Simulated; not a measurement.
Set up this calculation, as the native input.

* Task: relaxation of cell and atoms
* Functional: PBEsol
* Potentials or basis: all-electron LAPW, scalar-relativistic
* Basis error allowed: 0.001 eV/atom
* k mesh: 10 × 10 × 5
* Occupations: fermi-dirac, width 0.05 eV
* Spin: no spin polarisation
* Target pressure: 30 GPa

Crystal: Mg.

```xyz
2
Lattice="3.2093 0.0000 0.0000 -1.6046 2.7793 0.0000 0.0000 0.0000 5.2103" Properties=species:S:1:pos:R:3 pbc="T T T"
Mg    1.6047    0.9264    3.9077
Mg    0.0000    1.8529    1.3026
```

The input as run:

input.yaml

```yaml
crystal:
  lattice:
    - [3.2093, 0.0, 0.0]
    - [-1.60465, 2.7793353284, 0.0]
    - [0.0, 0.0, 5.2103]
  atoms:
    - { symbol: Mg, position: [0.6666666667, 0.3333333333, 0.75] }
    - { symbol: Mg, position: [0.3333333333, 0.6666666667, 0.25] }
kpoints:
  mp_grid: { grid: [10, 10, 5] }
scf:
  occupations: { method: fermi_dirac, width: 0.05 }
hamiltonian:
  xc: pbesol
  pseudopotentials: { kind: all_electron, lapw: { basis_error: 0.001 } }
output:
  forces: true
  stress: true
relax:
  f_tol: 0.01
  max_steps: 60
  cell: { p_target: 30 }
```

Potentials or basis: all-electron LAPW, scalar-relativistic.

The run is started by

```console
$ dft run input.yaml --threads 1 --pin off --max-ram 3072MiB --backend cpu --events-out ev --progress --plain --runs-dir out
```

It gave:

- Relaxed volume: 15.37 Å³/atom
- Relaxed cell: a = 2.792 Å, b = 2.792 Å, c = 4.554 Å, α = 90.00°, β = 90.00°, γ = 120.00°
- Space group after relaxing (to 0.05 Å): P6_3/mmc (No. 194)
- Energy change on relaxing (the enthalpy is what falls): +487.9 meV/atom
- Ionic steps: 7
- Pressure after relaxing: 30.0 GPa

Caveat: the volume moved by over 15 %.

Wall time 23 s on 1 thread of Intel(R) Xeon(R) Processor @ 2.50GHz (Skylake/Cascade Lake), with other jobs on the host, peak memory 0.25 GiB.
